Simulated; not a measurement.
Here are 3 structures of SnSe₂, each relaxed with r2SCAN+rVV10 (a PAW code). Computed values for non-magnetic cells; some structures come from databases, others from prototypes and may be hypothetical.

CdI2 type:
Space group P-3m1 (No. 164). a = 3.825 Å, b = 3.825 Å, c = 6.227 Å, α = 90.00°, β = 90.00°, γ = 120.00°

| atom | site | symmetry | x | y | z |
| --- | --- | --- | --- | --- | --- |
| Sn | 1a | -3m. | 0.0000 | 0.0000 | 0.0000 |
| Se | 2d | 3m. | 0.3333 | 0.6667 | 0.2531 |

2H-MoS2 type:
Space group P6_3/mmc (No. 194). a = 3.816 Å, b = 3.816 Å, c = 11.746 Å, α = 90.00°, β = 90.00°, γ = 120.00°
```json
{"atom": "Sn", "site": "2c", "symmetry": "-6m2", "x": "0.3333", "y": "0.6667", "z": "0.2500"}
{"atom": "Se", "site": "4f", "symmetry": "3m.", "x": "0.6667", "y": "0.3333", "z": "0.3964"}
```

3R-MoS2 type:
Space group R3m:H (No. 160). a = 3.790 Å, b = 3.790 Å, c = 18.081 Å, α = 90.00°, β = 90.00°, γ = 120.00°
```
atom  site  symmetry       x       y       z
  Sn    3a        3m  0.0000  0.0000  0.0002
  Se    3a        3m  0.3333  0.6667  0.2388
  Se    3a        3m  0.6667  0.3333  0.0943
```

Q: Which is lowest in energy with r2SCAN+rVV10, and by how much?

A: Among these cells the lowest with r2SCAN+rVV10 is CdI2 type, 267 meV an atom below the next, 2H-MoS2 type. Other structures, not computed here, could lie lower. In meV an atom: CdI2 type, 0; 2H-MoS2 type, 267; 3R-MoS2 type, 267.

Q: Does the order change among the functionals that relaxed these cells?

A: Not for the lowest cell. PBE-D3(BJ) agrees on the lowest cell. PBE-D3(BJ): CdI2 type 0, 2H-MoS2 type 185, 3R-MoS2 type 194 meV an atom.

Q: What gaps does r2SCAN give on these cells?

A: CdI2 type: 0.92 i ((-0.089, 0.172, 0) → (0, 0.458, 0.344)); 2H-MoS2 type: none (overlap 0.90); 3R-MoS2 type: none (overlap 0.38) (eV; d direct, i indirect).

No spin-orbit coupling is included; it can move band edges with weight on the heavy atoms by tenths of an eV.

Where bands overlap the cell is a metal at that level, and these k meshes limit energies, forces and stress.

Where an edge lies off the special points, it is a point of the mesh or the k point where a search put PBE's edge or least direct gap, reused for the other functionals, whose own edges may lie a little apart.

Coordinates of k points refer to the reciprocal vectors of the primitive cell of the runs.

Time and hardware: 17 timed runs behind this (inputs of 3 to 6 atoms) took 3.4 s to 2.8 min of wall time each (median 25 s), on 2 to 4 threads of various AMD EPYC, Arm Neoverse and Intel Xeon processors. Of these: PBE band structure (4 runs), 3.4 to 11 s each; r2SCAN single point (3 runs), 6.8 to 21 s each; PBE-D3(BJ) relaxation (4 runs), 13 to 92 s each; r2SCAN+rVV10 relaxation (4 runs), 41 s to 2.8 min each. Launch command of the longest: `dft run input.yaml --threads 4 --pin off --max-ram 7372MiB --backend cpu --events-out ev --progress --plain --runs-dir out`. Each time covers all that its run computed. The hosts were shared, and the program was a development build.
